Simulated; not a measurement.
MgSe2O5: field gradients at two levels of theory

Cell: a Materials Project structure (computed, not necessarily an observed phase), its atoms then relaxed with PBE in this cell.

Space group Pbcn (No. 60); a = 6.8256, b = 10.3952, c = 6.0184 Å.

| site | Wyckoff | site symmetry | x | y | z |
| --- | --- | --- | --- | --- | --- |
| Mg | 4c | .2. | 0.0000 | 0.5599 | 0.7500 |
| Se | 8d | 1 | 0.1338 | 0.8450 | 0.5279 |
| O13 | 4c | .2. | 0.5000 | 0.5665 | 0.2500 |
| O17 | 8d | 1 | 0.1950 | 0.7069 | 0.6577 |
| O25 | 8d | 1 | 0.3447 | 0.0677 | 0.0474 |

One atom of each set is listed.

First run. The numbers come from a DFT calculation (PBE, plane waves and PAW, scalar-relativistic, 420 eV cutoff, Γ-centred 3×2×4 k-points, Fermi–Dirac smearing 0.02 eV).

```json
{"site": "Mg", "V_zz (10²¹ V/m²)": "-0.61", "η": "0.09"}
{"site": "Se", "V_zz (10²¹ V/m²)": "-33.7", "η": "0.46"}
{"site": "O13", "V_zz (10²¹ V/m²)": "13.60", "η": "0.91"}
{"site": "O17", "V_zz (10²¹ V/m²)": "13.43", "η": "0.04"}
{"site": "O25", "V_zz (10²¹ V/m²)": "13.95", "η": "0.24"}
```

Second run. The same atoms and settings, except that the functional is r2SCAN and the cutoff is 500 eV.

Task: What does the second run give?

Result: 

| site | V_zz | η | change of V_zz |
| --- | --- | --- | --- |
| Mg | -0.60 | 0.10 | +0.01 |
| Se | -36.2 | 0.48 | -2.44 |
| O13 | 14.32 | 0.91 | +0.72 |
| O17 | 14.19 | 0.05 | +0.76 |
| O25 | 14.62 | 0.22 | +0.67 |

The largest change of V_zz is on Se, from -33.7 to -36.2. In per cent, |V_zz| changes by -1 on Mg, +7 on Se, +5 to +6 on O (all sites that start above 0.5).

For the second run: The largest force is 0.7 eV/Å, so the atoms aren't at the calculated equilibrium and relaxing them would move these values.

Of two timed runs behind this (inputs of 32 atoms), the shorter needed 1.8 min of wall time and the longer 3.7 min, on one thread of Intel Xeon Platinum 8488C (Sapphire Rapids). Launch command: `dft run input.yaml --threads 1 --pin off --max-ram 3072MiB --backend cpu --events-out ev --progress --plain --runs-dir out`. The hosts were shared with other jobs. The program was a development build.
